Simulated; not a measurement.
# K2ZnTe2: one candidate structure, part 3 of 3

Aim: relax K2ZnTe2 from this start, structure listed in a database for this formula (Ibam, No. 72), and see where it ends.

DFT PBE, scalar-relativistic, plane waves, PAW. The steps go on from the part before.

### Step 4. Changed: ecutwfc 450 eV, dispersion d3bj, occupations.width 0.001

The input, input.yaml:

```yaml
crystal:
  lattice:
    - [-3.6841983238, 7.0878330805, 3.521197576]
    - [3.6841983238, -7.0878330805, 3.521197576]
    - [3.6841983238, 7.0878330805, -3.521197576]
  atoms:
    - { symbol: K, position: [0.859366701, 0.6829232409, 0.5422899419] }
    - { symbol: K, position: [0.140633299, 0.3170767591, 0.4577100581] }
    - { symbol: K, position: [0.640633299, 0.1829232409, 0.8235565399] }
    - { symbol: K, position: [0.359366701, 0.8170767591, 0.1764434601] }
    - { symbol: Zn, position: [0.75, 0.75, 0.0] }
    - { symbol: Zn, position: [0.25, 0.25, 0.0] }
    - { symbol: Te, position: [0.6065405731, 0.693565477, 0.3001060501] }
    - { symbol: Te, position: [0.3934594269, 0.306434523, 0.6998939499] }
    - { symbol: Te, position: [0.8934594269, 0.193565477, 0.0870249039] }
    - { symbol: Te, position: [0.1065405731, 0.806434523, 0.9129750961] }
basis:
  ecutwfc: "450 eV"
kpoints:
  mp_grid: { grid: [6, 6, 6] }
hamiltonian:
  xc: pbe
  dispersion: d3bj
scf:
  occupations: { method: gaussian, width: 0.001 }
output:
  forces: true
  eigenvalues: true
  stress: true
```

Command:

```bash
$ dft run input.yaml --threads 1 --pin off --max-ram 2560MiB --backend cpu --events-out ev --progress --plain --runs-dir out
```

Standard output:

```text
Warning: RAYON_NUM_THREADS=1 ignored (pool sized by the plan → 1); use --threads N
Engine: dft, aarch64-unknown-linux-gnu
Pseudopotentials: kind: paw
Pseudopotential: K, paw, valence charge 9, recommended cutoff 420 eV (normal), K.paw
Pseudopotential: Zn, paw, valence charge 12, recommended cutoff 420 eV (normal), Zn.paw
Pseudopotential: Te, paw, valence charge 16, recommended cutoff 420 eV (normal), Te.paw
Functional definition: PBE
  parameter kappa = 0.804
  parameter beta = 0.06672455060314922
  exchange = pbe_x(kappa = kappa, mu = beta*pi^2/3)
  correlation = pbe_c(beta = beta)
Crystal: 10 atoms, lattice volume = 367.796 Å³
Basis set: ecut = 450 eV, 7973 PW (Γ), exchange–correlation on 128×128×128 points (8 copies of the dense FFT grid, shifted against one another)
Bands: 75, of which v1, the nominal top of the filled ones, is band 62 counted from 1 (61 counted from 0)
Symmetry: 8 space group operations
Space group: Ibam (ITA 72), of the structure as read, at distance tolerance 7.2e-5 Å
k-points: 46 of 216
Non-local potential: K, projectors of the file, l = 0: 3, l = 1: 2, l = 2: 2
Non-local potential: Zn, projectors of the file, l = 0: 2, l = 1: 2, l = 2: 3, l = 3: 1
Non-local potential: Te, projectors of the file, l = 0: 2, l = 1: 2, l = 2: 2, l = 3: 2
PAW form: soft (Blöchl's): semilocal exchange-correlation on the pseudo side does not see the compensation charge
PAW one-centre angular grid: K, 110 points (default); XC on 64 Gauss nodes
PAW one-centre angular grid: Zn, 590 points (default); XC on 64 Gauss nodes
PAW one-centre angular grid: Te, 590 points (default); XC on 64 Gauss nodes
Initial density: superposition of atomic densities (neutral atoms: chi_scale 0, normalization atom), corrected by the library's trained network
Initial wavefunctions: pseudopotential atomic-orbital guess
Functional: x = pbe(κ = 0.804, μ = 0.2195149727645171), c = pbe(β = 0.06672455060314922)
SCF iter   1: F=—  HF=-40720.514812 eV  |F-HF|=—  |Δ(HF+E_count)|=         —  Δρ=7.06e-4  dr2=2.86e-3  ethr=1.77e-3  ⟨swp⟩=8.1  Hψ=15737  notcnv=0  defer=73
preconditioner: auto → Resta (q_TF=auto, 2.276 Å⁻¹)  ε∞=3.1  [insulator: Δε(μ)=2.057 eV  Ē_g=11.736 eV  σ=0.001 eV  W_gap=1.00  n_scr=68 (ndim 8)  ℏωp=16.9 eV  f_vac=0.158  D(μ)=0.00/eV (n_scr^D=0)  ε∞_Penn≈3.1]
SCF iter   2: F=—  HF=-40720.512527 eV  |F-HF|=—  |Δ(HF+E_count)|=   2.28e-3  Δρ=4.42e-4  dr2=1.37e-3  ethr=2.30e-6  ⟨swp⟩=3.6  Hψ=8000  notcnv=0  defer=281
SCF iter   3: F=—  HF=-40720.512449 eV  |F-HF|=—  |Δ(HF+E_count)|=   7.88e-5  Δρ=2.11e-4  dr2=2.00e-4  ethr=1.11e-6  ⟨swp⟩=3.1  Hψ=5023  notcnv=0  defer=143
automatic band count: iteration 3 solves 72 bands in place of 75: the levels show a gap, and the empty bands left out lie too high to hold charge; the band table lists the bands solved (type scf.n_extra_bands for more)
SCF iter   4: F=—  HF=-40720.512528 eV  |F-HF|=—  |Δ(HF+E_count)|=   7.94e-5  Δρ=1.60e-4  dr2=7.51e-5  ethr=1.61e-7  ⟨swp⟩=3.0  Hψ=5002  notcnv=0  defer=143
SCF iter   5: F=—  HF=-40720.512458 eV  |F-HF|=—  |Δ(HF+E_count)|=   7.05e-5  Δρ=4.83e-5  dr2=1.95e-5  ethr=6.05e-8  ⟨swp⟩=2.6  Hψ=4544  notcnv=0  defer=143
SCF iter   6: F=—  HF=-40720.512457 eV  |F-HF|=—  |Δ(HF+E_count)|=   4.73e-7  Δρ=1.71e-5  dr2=3.14e-6  ethr=1.57e-8  ⟨swp⟩=3.1  Hψ=5860  notcnv=0  defer=143
SCF iter   7: F=-40720.512457 eV  HF=-40720.512457 eV  |F-HF|=2.22e-8  |Δ(HF+E_count)|=   4.05e-7  Δρ=4.27e-6  dr2=8.47e-8  ethr=8.06e-11  ⟨swp⟩=11.1  Hψ=17443  notcnv=0
SCF 1 converged in 7 iterations: F = -40720.512457 eV  dr2 = 8.47e-8
SCF converged after 7 iterations
Free energy (F): -40720.512457 eV
Harris-Foulkes:  -40720.512457 eV  (|F-HF|=2.22e-8)
Internal energy: -40720.512457 eV  (E = F + TS)
E sigma→0 (E₀):  -40720.512457 eV
Fermi energy:    5.375619 eV
--- Per-component energies (eV) ---
  E_band       = -1662.373963
  E_kinetic    = 2000.222254
  E_local      = -14258.710402  (includes V_loc(G=0)·N_el)
  E_nonlocal   = 39.404977
  E_hartree    = 7085.745981
  E_xc         = -1312.132569
  E_vxc        = -1179.905156  (∫ρ·V_xc dr)
  E_paw        = -25435.517904  (= ΣΔE_a)
  E_vpaw       = -2434.869002  (= ΣTr[D̂ρ^β])
  E_aug_tail   = -0.000723  (compensation charges beyond the density's cutoff)
  E_ewald      = -8836.850520
  E_disp       = -2.673551  (pairwise vdW)
  E_smearing   = -0.000000  (= −TS)
  E_closure    = 0.000000  (closes the sum)
  Σ components = -40720.512457   (vs F -40720.512457, Δ=0.00e0)
--- Forces (eV/Å), atoms counted from 1 ---
  atom   1  K     -0.00057080     0.00070726    -0.00000000
  atom   2  K      0.00057080    -0.00070726     0.00000000
  atom   3  K     -0.00057080    -0.00070726     0.00000000
  atom   4  K      0.00057080     0.00070726    -0.00000000
  atom   5  Zn    -0.00000000     0.00000000     0.00000000
  atom   6  Zn     0.00000000    -0.00000000    -0.00000000
  atom   7  Te    -0.01898367    -0.00639828     0.00000000
  atom   8  Te     0.01898367     0.00639828    -0.00000000
  atom   9  Te    -0.01898367     0.00639828     0.00000000
  atom  10  Te     0.01898367    -0.00639828    -0.00000000
  max |Σ_I F_I| component: 6.94e-18 eV/Å
--- Stress (GPa, compression-positive) ---
       -1.152237       0.000000       0.000000
        0.000000      -1.142144       0.000000
        0.000000       0.000000      -1.210972
  P = ⅓ Tr σ = -1.1685 GPa (-11.685 kbar)
--- Band table (eV; the first three rows and the last of 46) ---
  k-point 0: bands = ["-30.8754", "-30.8747", "-30.8746", "-30.8746", "-30.8705", "-30.8704", "-30.8694", "-30.8694", "-30.7994", "-30.7992", "-30.7991", "-30.7989", "-30.7961", "-30.7961", "-30.7958", "-30.7957", "-30.7767", "-30.7766", "-30.7761", "-30.7761", "-25.5244", "-25.5214", "-25.5200", "-25.5197", "-9.0784", "-9.0675", "-9.0481", "-9.0420", "-9.0401", "-9.0315", "-9.0306", "-9.0262", "-9.0228", "-9.0171", "-8.9916", "-8.9915", "-5.8186", "-5.1936", "-5.1689", "-5.1151", "-1.9613", "-1.8928", "-1.8548", "-1.8526", "-1.8281", "-1.8160", "-1.7963", "-1.7898", "-1.7441", "-1.7403", "0.6753", "0.8043", "2.1452", "2.8414", "3.0167", "3.0952", "3.1037", "3.3247", "4.0114", "4.2246", "4.3269", "4.3455", "6.4057", "7.0170", "7.5964", "8.5285", "8.6461", "8.6721", "8.7749", "8.9153", "9.2029", "9.3967"]
  k-point 1: bands = ["-30.8754", "-30.8747", "-30.8746", "-30.8746", "-30.8705", "-30.8704", "-30.8694", "-30.8694", "-30.7994", "-30.7992", "-30.7991", "-30.7989", "-30.7961", "-30.7961", "-30.7958", "-30.7957", "-30.7767", "-30.7765", "-30.7761", "-30.7761", "-25.5242", "-25.5216", "-25.5200", "-25.5197", "-9.0781", "-9.0674", "-9.0514", "-9.0439", "-9.0395", "-9.0374", "-9.0283", "-9.0239", "-9.0231", "-9.0145", "-8.9950", "-8.9909", "-5.7945", "-5.1944", "-5.1644", "-5.1226", "-1.9604", "-1.8928", "-1.8549", "-1.8525", "-1.8282", "-1.8164", "-1.8006", "-1.7898", "-1.7440", "-1.7399", "0.6758", "0.8100", "2.1073", "2.8609", "2.9965", "3.0749", "3.0831", "3.4021", "4.0067", "4.0925", "4.1923", "4.3018", "6.7614", "7.0742", "7.7042", "8.3373", "8.5170", "8.6967", "8.9243", "9.0156", "9.1948", "9.5486"]
  k-point 2: bands = ["-30.8754", "-30.8747", "-30.8747", "-30.8746", "-30.8705", "-30.8704", "-30.8694", "-30.8694", "-30.7994", "-30.7992", "-30.7991", "-30.7989", "-30.7961", "-30.7961", "-30.7958", "-30.7957", "-30.7767", "-30.7765", "-30.7761", "-30.7761", "-25.5237", "-25.5221", "-25.5199", "-25.5197", "-9.0767", "-9.0680", "-9.0560", "-9.0482", "-9.0406", "-9.0371", "-9.0332", "-9.0269", "-9.0180", "-9.0105", "-9.0004", "-8.9895", "-5.7431", "-5.1946", "-5.1627", "-5.1352", "-1.9584", "-1.8926", "-1.8550", "-1.8524", "-1.8281", "-1.8197", "-1.8072", "-1.7897", "-1.7440", "-1.7391", "0.6768", "0.8259", "2.0387", "2.8956", "2.9395", "3.0445", "3.0866", "3.5014", "3.6938", "4.0650", "4.1231", "4.2206", "7.1131", "7.3713", "7.9679", "8.4612", "8.4669", "8.6712", "8.7685", "9.1636", "9.5189", "9.6220"]
  k-point 45: bands = ["-30.8754", "-30.8747", "-30.8747", "-30.8746", "-30.8705", "-30.8704", "-30.8694", "-30.8694", "-30.7994", "-30.7992", "-30.7991", "-30.7989", "-30.7961", "-30.7961", "-30.7958", "-30.7957", "-30.7767", "-30.7765", "-30.7761", "-30.7761", "-25.5235", "-25.5223", "-25.5199", "-25.5197", "-9.0869", "-9.0604", "-9.0593", "-9.0361", "-9.0320", "-9.0287", "-9.0267", "-9.0258", "-9.0165", "-9.0144", "-9.0029", "-9.0021", "-5.7321", "-5.2241", "-5.1976", "-5.1494", "-1.9569", "-1.8928", "-1.8547", "-1.8522", "-1.8358", "-1.8293", "-1.8038", "-1.7900", "-1.7453", "-1.7441", "0.6544", "0.8973", "2.2868", "3.0066", "3.1424", "3.1795", "3.2789", "3.2918", "3.4657", "4.0883", "4.1569", "4.1888", "6.4174", "7.4835", "7.9683", "8.0334", "8.0346", "8.2177", "8.2818", "8.5422", "9.6605", "9.9980"]
```

Wall time 1.9 min (1 thread of Arm Neoverse V1, shared host); peak memory 1.2 GiB.

```
    run     ending                                                   energy change  pressure (GPa)  gap (eV)  force (eV/Å)  cycles     time
 step 3  converged                                                               0             0.0      2.06          0.01       -  9.3 min
variant  converged  -267.8 meV/atom (σ→0) (dispersion and other settings together)            -1.2      2.06          0.02       7  1.9 min
```

Changing the cutoff, dispersion term and smearing moves the energy by -267.8 meV/atom (σ→0 values), and the pressure goes from 0.0 to -1.2 GPa. 

### Step 5. Results

The summary covers parts 1 to 3. Changes of volume or cell count from the first structure of part 1.

Formation energies count from the elements, computed with the same settings in runs not shown here.

| quantity | value |
| --- | --- |
| cell (conventional) | a = 7.368 Å, b = 14.176 Å, c = 7.042 Å, α = 90.00°, β = 90.00°, γ = 90.00° |
| space group | Ibam (No. 72) |
| volume | 36.78 Å³/atom |
| gap on the mesh | 2.06 eV |
| formation energy from the elements | -0.880 eV/atom |

In words: The space group stayed Ibam, and from the first guess the volume went from 35.69 to 36.78 Å³/atom. With -0.88 eV/atom it lies under the elements, which doesn't yet make it stable against other compounds of them. These runs have no spin-orbit coupling; with Te it would split and shift bands.

These are semilocal Kohn-Sham gaps, which aren't the measured quantity. Such gaps usually fall short of the measured ones; spin-orbit coupling, left out here, narrows gaps with Te, so the two errors partly cancel.
